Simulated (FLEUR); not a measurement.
# HfS2 (P-3m1) in FLEUR: notebook

The runs below take HfS2 through band structure, equation of state, with LDA exchange alone (X-alpha).

All numbers are computed with FLEUR MaX-R8.1 (later development tree); they aren't measurements. Logs are shortened: lines on timing, memory, paths and dates and some standing lists are left out, and cuts for length are marked.

**The experiment to reproduce.**

From “Stress-Tuned Optical Transitions in Layered 1T-MX2 (M=Hf, Zr, Sn; X=S, Se) Crystals”, 2022, pmc:9565717, for a bulk crystal of HfS2: band gap 1.96 eV (indirect).

How close the calculation comes is told below.

## (1) The structure

Symmetry: P-3m1, No. 164, trigonal system. Conventional cell: a = 3.640 Å, b = 3.640 Å, c = 6.056 Å, α = 90.00°, β = 90.00°, γ = 120.00°. Hf (site symmetry -3m) is surrounded by 6 S at 2.54 Å. S (site symmetry 3m) has 3 Hf at 2.54 Å as nearest neighbours.

The cell is a database's computed one.

## (2) Band structure, LDA exchange alone (X-alpha)

inp.xml

```xml
<?xml version="1.0" encoding="UTF-8" standalone="no"?>
<fleurInput fleurInputVersion="0.39">
   <comment>
      HfS2                                                                                                
   </comment>
   <calculationSetup>
      <cutoffs Kmax="5.3" Gmax="16.4" GmaxXC="16.4" numbands="0"/>
      <scfLoop itmax="60" minDistance="0.00001" maxIterBroyd="15" imix="Anderson" alpha="0.05" precondParam="0.0" spinf="2.0" sdNocoIR="T"/>
      <coreElectrons ctail="T" frcor="F" kcrel="0" coretail_lmax="0"/>
      <xcFunctional name="x-a" relativisticCorrections="F"/>
      <magnetism jspins="1"/>
      <soc l_soc="F" theta="0.0" phi="0.0" spav="F"/>
      <expertModes spex="0" secvar="F"/>
      <geometryOptimization l_f="F" forcealpha="1.0" forcemix="BFGS" epsdisp="0.00001" epsforce="0.00001"/>
      <ldaU l_linMix="F" mixParam="0.05" spinf="1.0"/>
   </calculationSetup>
   <cell>
      <bzIntegration valenceElectrons="38.0" mode="hist" fermiSmearingEnergy="0.00183747">
         <kPointListSelection listName="default-1"/>
         <!-- k-points included here -->
         <xi:include xmlns:xi="http://www.w3.org/2001/XInclude" href="kpts.xml"> </xi:include>
      </bzIntegration>
      <!-- symmetry operations included here -->
      <xi:include xmlns:xi="http://www.w3.org/2001/XInclude" href="sym.xml"> </xi:include>
      <bulkLattice scale="1.0">
[... 31 lines left out ...]
         </electronConfig>
         <energyParameters s="3" p="3" d="3" f="4"/>
         <lo type="SCLO" l="0" n="3" eDeriv="2"/>
         <lo type="SCLO" l="1" n="3" eDeriv="2"/>
         <lo type="SCLO" l="2" n="3" eDeriv="2"/>
         <lo type="SCLO" l="3" n="4" eDeriv="2"/>
      </species>
   </atomSpecies>
   <atomGroups>
      <atomGroup species="Hafnium (Hf)">
         <relPos label="                   1">.0000000000 .0000000000 .0000000000</relPos>
         <force calculate="T" relaxXYZ="TTT"/>
      </atomGroup>
      <atomGroup species="Sulfur (S)">
         <relPos label="                   2">1.000/3.000 -1.000/3.000 .2360479500</relPos>
         <relPos label="                   3">-1.000/3.000 1.000/3.000 -.2360479500</relPos>
         <force calculate="T" relaxXYZ="TTT"/>
      </atomGroup>
   </atomGroups>
   <output dos="F" band="F" slice="F">
      <checks vchk="F" cdinf="F"/>
      <bandDOS minEnergy="-.5*Htr" maxEnergy="0.5*Htr" sigma="0.015" storeEVData="T"/>
      <vacuumDOS vacdos="F" integ="F" star="F" nstars="0" locx1="0.0" locy1="0.0" locx2="0.0" locy2="0.0" nstm="0" tworkf="0.0"/>
      <unfoldingBand unfoldBand="F" supercellX="1" supercellY="1" supercellZ="1"/>
      <plotting iplot="0" polar="F">
         <plot TwoD="T" vec1="  1.0  0.0  0.0" vec2="  0.0  1.0  0.0" vec3="  0.0  0.0  1.0" zero="  0.0  0.0  0.0" file="plot"/>
      </plotting>
      <chargeDensitySlicing numkpt="0" minEigenval="0.0" maxEigenval="0.0" nnne="0" pallst="F"/>
      <specialOutput eonly="F"/>
      <moessbauerParams electricFieldGradient="T" isomerShift="T" coreHyperfine="T" valenceHyperfine="T"/>
      <magneticCircularDichroism mcd="F" energyLo="-10.0" energyUp="0.0"/>
   </output>
  <!-- We include the file relax.xml here to enable relaxations (see documentation) -->
  <xi:include xmlns:xi="http://www.w3.org/2001/XInclude" href="relax.xml"> <xi:fallback/> </xi:include>
</fleurInput>
```

crystal.txt

```
HfS2
&input cartesian=F /
3.6396641800  0.0000000000  0.0000000000
-1.8198320900  3.1520416411  0.0000000000
0.0000000000  0.0000000000  6.0555624700
1.8897261246
1.0 1.0 1.0

3
72 0.0000000000  0.0000000000  0.0000000000
16 0.3333333333  0.6666666667  0.2360479500
16 0.6666666667  0.3333333333  0.7639520500

&kpt div1=8 div2=8 div3=5 gamma=T /
```

inp.xml (bands)

```
<?xml version="1.0" encoding="UTF-8" standalone="no"?>
<fleurInput fleurInputVersion="0.39">
   <comment>
      HfS2                                                                                                
   </comment>
   <calculationSetup>
      <cutoffs Kmax="5.3" Gmax="16.4" GmaxXC="16.4" numbands="0"/>
      <scfLoop itmax="60" minDistance="0.00001" maxIterBroyd="15" imix="Anderson" alpha="0.05" precondParam="0.0" spinf="2.0" sdNocoIR="T"/>
      <coreElectrons ctail="T" frcor="F" kcrel="0" coretail_lmax="0"/>
      <xcFunctional name="x-a" relativisticCorrections="F"/>
      <magnetism jspins="1"/>
      <soc l_soc="F" theta="0.0" phi="0.0" spav="F"/>
      <expertModes spex="0" secvar="F"/>
      <geometryOptimization l_f="F" forcealpha="1.0" forcemix="BFGS" epsdisp="0.00001" epsforce="0.00001"/>
      <ldaU l_linMix="F" mixParam="0.05" spinf="1.0"/>
   </calculationSetup>
   <cell>
      <bzIntegration valenceElectrons="38.0" mode="hist" fermiSmearingEnergy="0.00183747">
         <kPointListSelection listName="path-1"/>
         <!-- k-points included here -->
         <xi:include xmlns:xi="http://www.w3.org/2001/XInclude" href="kpts.xml"> </xi:include>
      </bzIntegration>
      <!-- symmetry operations included here -->
      <xi:include xmlns:xi="http://www.w3.org/2001/XInclude" href="sym.xml"> </xi:include>
      <bulkLattice scale="1.0">
         <bravaisMatrix>
[... 30 lines left out ...]
         </electronConfig>
         <energyParameters s="3" p="3" d="3" f="4"/>
         <lo type="SCLO" l="0" n="3" eDeriv="2"/>
         <lo type="SCLO" l="1" n="3" eDeriv="2"/>
         <lo type="SCLO" l="2" n="3" eDeriv="2"/>
         <lo type="SCLO" l="3" n="4" eDeriv="2"/>
      </species>
   </atomSpecies>
   <atomGroups>
      <atomGroup species="Hafnium (Hf)">
         <relPos label="                   1">.0000000000 .0000000000 .0000000000</relPos>
         <force calculate="T" relaxXYZ="TTT"/>
      </atomGroup>
      <atomGroup species="Sulfur (S)">
         <relPos label="                   2">1.000/3.000 -1.000/3.000 .2360479500</relPos>
         <relPos label="                   3">-1.000/3.000 1.000/3.000 -.2360479500</relPos>
         <force calculate="T" relaxXYZ="TTT"/>
      </atomGroup>
   </atomGroups>
   <output dos="F" band="T" slice="F">
      <checks vchk="F" cdinf="F"/>
      <bandDOS minEnergy="-.5*Htr" maxEnergy="0.5*Htr" sigma="0.015" storeEVData="T"/>
      <vacuumDOS vacdos="F" integ="F" star="F" nstars="0" locx1="0.0" locy1="0.0" locx2="0.0" locy2="0.0" nstm="0" tworkf="0.0"/>
      <unfoldingBand unfoldBand="F" supercellX="1" supercellY="1" supercellZ="1"/>
      <plotting iplot="0" polar="F">
         <plot TwoD="T" vec1="  1.0  0.0  0.0" vec2="  0.0  1.0  0.0" vec3="  0.0  0.0  1.0" zero="  0.0  0.0  0.0" file="plot"/>
      </plotting>
      <chargeDensitySlicing numkpt="0" minEigenval="0.0" maxEigenval="0.0" nnne="0" pallst="F"/>
      <specialOutput eonly="F"/>
      <moessbauerParams electricFieldGradient="T" isomerShift="T" coreHyperfine="T" valenceHyperfine="T"/>
      <magneticCircularDichroism mcd="F" energyLo="-10.0" energyUp="0.0"/>
   </output>
  <!-- We include the file relax.xml here to enable relaxations (see documentation) -->
  <xi:include xmlns:xi="http://www.w3.org/2001/XInclude" href="relax.xml"> <xi:fallback/> </xi:include>
</fleurInput>
```

Potentials or basis: all-electron, FLAPW.

The run is started by

```console
inpgen -f crystal.txt -profile fastHighL
# inp.xml edited to the form shown
fleur_MPI
fleur_MPI   # second run, on inp.xml (bands)
```

Output:

```text
Welcome to FLEUR        (www.flapw.de)
      MaX-Release 8.1          (www.max-centre.eu)

 ========== k-point set info ==========
 Selected k-point list: default-1
 k-point list type: mesh
 8 x 8 x 5
 Number of k points: 40

 ------------Calculation Setup---------------------------
 Number of MPI-tasks      :            1
 Number of PE/node        :            1
 Number of OMP-threads    :            1
 Most efficient MPI parallelization for:
           1           2           4           5           8          10          20          40
 Additional eigenvalue parallelization possible
 Number of basis functions:         1276
 Approximate size of matrices (H+S) per k-point:         0.024 GB
 --------------------------------------------------------
 Iteration:     1   Distance:      10.50663073 me/bohr^3
 Iteration:     2   Distance:       9.37881653 me/bohr^3
 Iteration:     3   Distance:       4.86222933 me/bohr^3
 Iteration:     4   Distance:       2.87186927 me/bohr^3
 Iteration:     5   Distance:       1.95662457 me/bohr^3
 Iteration:     6   Distance:       0.51553954 me/bohr^3
 Iteration:     7   Distance:       0.48586647 me/bohr^3
 Iteration:     8   Distance:       0.21780258 me/bohr^3
 Iteration:     9   Distance:       0.03267609 me/bohr^3
 Iteration:    10   Distance:       0.02404282 me/bohr^3
 Iteration:    11   Distance:       0.00376442 me/bohr^3
 Iteration:    12   Distance:       0.00316346 me/bohr^3
 Iteration:    13   Distance:       0.00026579 me/bohr^3
 Iteration:    14   Distance:       0.00010631 me/bohr^3
 Iteration:    15   Distance:       0.00003462 me/bohr^3
 Iteration:    16   Distance:       0.00003216 me/bohr^3
 Iteration:    17   Distance:       0.00001238 me/bohr^3
 Iteration:    18   Distance:       0.00000509 me/bohr^3

 ********************************************************************
 Run finished successfully
 Stop message:
   all done
 ********************************************************************
```

Wall time 8.1 min (1 thread of Arm Neoverse V1, shared host); peak memory 0.13 GiB.

What came out:

| Property | Result |
| --- | --- |
| Free energy | -431983.2086 eV |
| Band gap on the k mesh | 1.00 eV, indirect (least direct gap 1.72 eV) |
| Band gap along the path | 0.97 eV, indirect (least direct gap 1.79 eV) |
| Valence electrons inside the program's atomic spheres | Hf 23.88; S 3.38 (radii Hf 2.59, S 1.85 bohr) |

Levels at the corners of the path, in eV from the valence-band top:
```
point  band 16  band 17  band 18  band 19  band 20  band 21  band 22  band 23
    Γ    -2.81    -0.07    -0.02    -0.02     1.84     1.84     2.49     5.02
    M    -2.49    -2.49    -1.83    -1.26     1.13     3.88     3.90     6.06
    K    -3.57    -2.09    -2.09    -1.67     2.40     3.60     3.60     5.55
    Γ    -2.81    -0.07    -0.02    -0.02     1.84     1.84     2.49     5.02
    A    -2.78    -1.75    -0.11    -0.11     1.81     1.81     2.76     5.84
    L    -2.60    -2.36    -1.07    -0.92     0.97     3.89     3.93     5.44
    H    -3.72    -2.12    -1.79    -1.79     2.59     3.27     3.27     6.10
    A    -2.78    -1.75    -0.11    -0.11     1.81     1.81     2.76     5.84
    L    -2.60    -2.36    -1.07    -0.92     0.97     3.89     3.93     5.44
    M    -2.49    -2.49    -1.83    -1.26     1.13     3.88     3.90     6.06
    K    -3.57    -2.09    -2.09    -1.67     2.40     3.60     3.60     5.55
    H    -3.72    -2.12    -1.79    -1.79     2.59     3.27     3.27     6.10
```

Core levels (eV from the Fermi level):
```tsv
atom	levels
1 Hf	1s1/2 -65139.0, 2s1/2 -11129.4, 2p1/2 -10632.1, 2p3/2 -9441.5, 3s1/2 -2531.0, 3p1/2 -2310.2, 3p3/2 -2055.1, 4s1/2 -504.9, 3d3/2 -1680.2, 3d5/2 -1624.5, 4p1/2 -414.5, 4p3/2 -355.9, 4d3/2 -207.0, 4d5/2 -196.3
2 S	1s1/2 -2388.3, 2s1/2 -202.9, 2p1/2 -149.4, 2p3/2 -148.2
3 S	1s1/2 -2388.3, 2s1/2 -202.9, 2p1/2 -149.4, 2p3/2 -148.2
```

Caveat: spin-orbit coupling is left out, which moves the levels of the heavy elements.

## (3) Equation of state, LDA exchange alone (X-alpha), 21.77 Å³/atom (volume scaled by 0.94)

Changes to inp.xml since step 2:

```diff
@@ -6,3 +6,3 @@
    <calculationSetup>
-      <cutoffs Kmax="5.3" Gmax="16.4" GmaxXC="16.4" numbands="0"/>
+      <cutoffs Kmax="5.44" Gmax="16.9" GmaxXC="16.9" numbands="0"/>
       <scfLoop itmax="60" minDistance="0.00001" maxIterBroyd="15" imix="Anderson" alpha="0.05" precondParam="0.0" spinf="2.0" sdNocoIR="T"/>
@@ -24,3 +24,3 @@
       <xi:include xmlns:xi="http://www.w3.org/2001/XInclude" href="sym.xml"> </xi:include>
-      <bulkLattice scale="1.0">
+      <bulkLattice scale="0.9795861087">
          <bravaisMatrix>
@@ -34,3 +34,3 @@
       <species name="Hafnium (Hf)" element="Hf" atomicNumber="72">
-         <mtSphere radius="2.59" gridPoints="857" logIncrement="0.016"/>
+         <mtSphere radius="2.52" gridPoints="857" logIncrement="0.016"/>
          <atomicCutoffs lmax="10" lnonsphr="8"/>
@@ -49,3 +49,3 @@
       <species name="Sulfur (S)" element="S" atomicNumber="16">
-         <mtSphere radius="1.85" gridPoints="613" logIncrement="0.019"/>
+         <mtSphere radius="1.8" gridPoints="613" logIncrement="0.019"/>
          <atomicCutoffs lmax="8" lnonsphr="6"/>
```

Potentials or basis: all-electron, FLAPW.

The run is started by

```console
inpgen -f crystal.txt -profile fastHighL
# inp.xml edited to the form shown
fleur_MPI
```

Output:

```text
Welcome to FLEUR        (www.flapw.de)
      MaX-Release 8.1          (www.max-centre.eu)

 ========== k-point set info ==========
 Selected k-point list: default-1
 k-point list type: mesh
 8 x 8 x 5
 Number of k points: 40

 ------------Calculation Setup---------------------------
 Number of MPI-tasks      :            1
 Number of PE/node        :            1
 Number of OMP-threads    :            1
 Most efficient MPI parallelization for:
           1           2           4           5           8          10          20          40
 Additional eigenvalue parallelization possible
 Number of basis functions:         1292
 Approximate size of matrices (H+S) per k-point:         0.025 GB
 --------------------------------------------------------
 Iteration:     1   Distance:      11.58894869 me/bohr^3
 Iteration:     2   Distance:      10.43273743 me/bohr^3
 Iteration:     3   Distance:       5.20507747 me/bohr^3
 Iteration:     4   Distance:       2.80323979 me/bohr^3
 Iteration:     5   Distance:       2.05957509 me/bohr^3
 Iteration:     6   Distance:       0.50837951 me/bohr^3
 Iteration:     7   Distance:       0.49352374 me/bohr^3
 Iteration:     8   Distance:       0.23175036 me/bohr^3
 Iteration:     9   Distance:       0.02452965 me/bohr^3
 Iteration:    10   Distance:       0.02183865 me/bohr^3
 Iteration:    11   Distance:       0.00356407 me/bohr^3
 Iteration:    12   Distance:       0.00090762 me/bohr^3
 Iteration:    13   Distance:       0.00026522 me/bohr^3
 Iteration:    14   Distance:       0.00005181 me/bohr^3
 Iteration:    15   Distance:       0.00003670 me/bohr^3
 Iteration:    16   Distance:       0.00003351 me/bohr^3
 Iteration:    17   Distance:       0.00001969 me/bohr^3
 Iteration:    18   Distance:       0.00000512 me/bohr^3

 ********************************************************************
 Run finished successfully
 Stop message:
   all done
 ********************************************************************
```

Run time: 8 min. Hardware: 1 thread of Arm Neoverse V1, shared host; peak memory 0.14 GiB.

What came out:

| Item | Value |
| --- | --- |
| Free energy | -431983.1035 eV |
| Band gap on the k mesh | 0.91 eV, indirect (least direct gap 1.68 eV) |
| Valence electrons inside the program's atomic spheres | Hf 23.81; S 3.23 (radii Hf 2.52, S 1.8 bohr) |

Caveat: spin-orbit coupling is left out, which moves the levels of the heavy elements; an odd mesh through Γ misses points on the zone boundary, where band edges often lie.

## (4) Equation of state, LDA exchange alone (X-alpha), 22.23 Å³/atom (volume scaled by 0.96)

Changes to inp.xml since step 3:

```diff
@@ -24,3 +24,3 @@
       <xi:include xmlns:xi="http://www.w3.org/2001/XInclude" href="sym.xml"> </xi:include>
-      <bulkLattice scale="0.9795861087">
+      <bulkLattice scale="0.9864848297">
          <bravaisMatrix>
```

The run is started by

```console
inpgen -f crystal.txt -profile fastHighL
# inp.xml edited to the form shown
fleur_MPI
```

Run time: 8.4 min. Hardware: 1 thread of Arm Neoverse V1, shared host; peak memory 0.14 GiB.

Results (log left out):

| Quantity | Value |
| --- | --- |
| Free energy | -431983.1579 eV |
| Band gap on the k mesh | 0.95 eV, indirect (least direct gap 1.70 eV) |
| Valence electrons inside the program's atomic spheres | Hf 23.76; S 3.22 (radii Hf 2.52, S 1.8 bohr) |

Caveat: spin-orbit coupling is left out, which moves the levels of the heavy elements; an odd mesh through Γ misses points on the zone boundary, where band edges often lie.

## (5) Equation of state, LDA exchange alone (X-alpha), 23.16 Å³/atom

Changes to inp.xml since step 4:

```diff
@@ -24,3 +24,3 @@
       <xi:include xmlns:xi="http://www.w3.org/2001/XInclude" href="sym.xml"> </xi:include>
-      <bulkLattice scale="0.9864848297">
+      <bulkLattice scale="1.0000000000">
          <bravaisMatrix>
```

The run is started by

```console
inpgen -f crystal.txt -profile fastHighL
# inp.xml edited to the form shown
fleur_MPI
```

Wall time 9.2 min (1 thread of Arm Neoverse V1, shared host); peak memory 0.15 GiB.

Results (log left out):

```yaml
Free_energy: -431983.2084 eV
Band_gap_on_the_k_mesh: 1.00 eV, indirect (least direct gap 1.72 eV)
Valence_electrons_inside_the_program's_atomic_spheres: Hf 23.68; S 3.20 (radii Hf 2.52, S 1.8 bohr)
```

Caveat: spin-orbit coupling is left out, which moves the levels of the heavy elements; an odd mesh through Γ misses points on the zone boundary, where band edges often lie.

## (6) Equation of state, LDA exchange alone (X-alpha), 24.08 Å³/atom (volume scaled by 1.04)

Changes to inp.xml since step 5:

```diff
@@ -24,3 +24,3 @@
       <xi:include xmlns:xi="http://www.w3.org/2001/XInclude" href="sym.xml"> </xi:include>
-      <bulkLattice scale="1.0000000000">
+      <bulkLattice scale="1.0131594038">
          <bravaisMatrix>
```

Potentials or basis: all-electron, FLAPW.

The run is started by

```console
inpgen -f crystal.txt -profile fastHighL
# inp.xml edited to the form shown
fleur_MPI
```

It took 10 min on 1 thread of Arm Neoverse V1, shared host; peak memory 0.15 GiB.

Results (log left out):

* Free energy: -431983.1930 eV
* Band gap on the k mesh: 1.04 eV, indirect (least direct gap 1.74 eV)
* Valence electrons inside the program's atomic spheres: Hf 23.61; S 3.18 (radii Hf 2.52, S 1.8 bohr)

Caveat: spin-orbit coupling is left out, which moves the levels of the heavy elements; an odd mesh through Γ misses points on the zone boundary, where band edges often lie.

## (7) Equation of state, LDA exchange alone (X-alpha), 24.55 Å³/atom (volume scaled by 1.06)

Changes to inp.xml since step 6:

```diff
@@ -24,3 +24,3 @@
       <xi:include xmlns:xi="http://www.w3.org/2001/XInclude" href="sym.xml"> </xi:include>
-      <bulkLattice scale="1.0131594038">
+      <bulkLattice scale="1.0196128224">
          <bravaisMatrix>
```

The run is started by

```console
inpgen -f crystal.txt -profile fastHighL
# inp.xml edited to the form shown
fleur_MPI
```

It took 11 min on 1 thread of Arm Neoverse V1, shared host; peak memory 0.16 GiB.

It converged, with:

* Free energy: -431983.1644 eV
* Band gap on the k mesh: 1.05 eV, indirect (least direct gap 1.74 eV)
* Valence electrons inside the program's atomic spheres: Hf 23.57; S 3.17 (radii Hf 2.52, S 1.8 bohr)

Caveat: spin-orbit coupling is left out, which moves the levels of the heavy elements; an odd mesh through Γ misses points on the zone boundary, where band edges often lie.

## (8) Equation of state, LDA exchange alone (X-alpha)

Potentials or basis: all-electron, FLAPW.

This step only gathers the single runs of the series.

What came out:

```
Equilibrium volume                        : 23.38 Å³/atom
Bulk modulus at fixed shape and positions : 91 GPa
Pressure derivative of the bulk modulus   : 4.0 (rough: it moves with the points fitted)
```

Energy against volume, from the lowest point:
```tsv
volume (Å³/atom)	energy (meV/atom)
21.768	34.99
22.231	16.84
23.157	0.00
24.084	5.14
24.547	14.68
```

Caveat: the cell was scaled at fixed shape and fractional positions, which overstates the stiffness of a crystal with free parameters, most of all of layers and chains. Spin-orbit coupling is left out, which matters for the levels of Hf.

## (9) Against experiment

Step 2. Against the measured gap of HfS2, 1.96 eV (indirect; quoted in “Stress-Tuned Optical Transitions in Layered 1T-MX2 (M=Hf, Zr, Sn; X=S, Se) Crystals”, 2022, pmc:9565717), the calculated 0.97 eV is off by -0.99 eV. Spin-orbit coupling on Hf is left out. The value is that of LDA exchange alone (X-alpha), without temperature or zero-point motion. The cell is a database's relaxed one, not the measured one, which moves gaps too.
